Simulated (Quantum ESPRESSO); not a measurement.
# SnIr under changes of volume

One of the cells (19.055 Å³/atom); the others are scaled copies at fixed shape and fractional positions:

```
Ir Sn
1.0
     3.98000    0.00000    0.00000
    -1.99000    3.44678    0.00000
     0.00000    0.00000    5.55600
Ir Sn
2 2
Direct
  0.00000 0.00000 0.50000
  0.00000 0.00000 0.00000
  0.66667 0.33333 0.75000
  0.33333 0.66667 0.25000
```

- Program: Quantum ESPRESSO 7.5
- Functional: PBEsol
- Potentials or basis: GBRV 1.5 PBEsol
- Cutoff: 925 eV
- Density cutoff: 7401 eV
- k mesh: 8 × 8 × 5
- Occupations: fermi-dirac, width 0.05 eV
- Spin: no spin polarisation

| volume (Å³/atom) | energy over the lowest point (meV/atom) | pressure (GPa) |
| --- | --- | --- |
| 17.911 | 54.03 | 14.3 |
| 18.292 | ? | ? |
| 18.673 | 7.81 | 5.0 |
| 19.055 | 0.00 | 1.2 |
| 19.436 | 0.88 | -2.3 |
| 19.817 | 9.49 | -5.3 |
| 20.198 | 24.96 | -8.0 |

Question: What does the run at 18.292 Å³/atom give?

Answer: Energy over the lowest point 25.42 meV/atom; pressure 9.4 GPa.

Worked out: A Birch-Murnaghan fit of order 3 (a polynomial in V^(-2/3)) to the other rows has its minimum at 19.20 Å³/atom with B0 = V·E''(V) = 176 GPa and B' = 5.0 at fixed shape and positions, which overstates the stiffness. It gives 25.42 meV/atom at 18.292 Å³/atom, against the run's 25.42, and -dE/dV = 9.6 GPa, against 9.4.

Energies are extrapolated to zero smearing.

Cost: 7 timed runs behind this (PBEsol single point; inputs of 4 atoms) took 49 to 62 s of wall time each (median 57 s), on 2 MPI ranks of Intel Xeon 6975P-C (Granite Rapids). Launch command: `OMP_NUM_THREADS=1 mpirun -n 2 pw.x -nk 2 -in pw.in > pw.out`. The hosts were shared with other jobs.
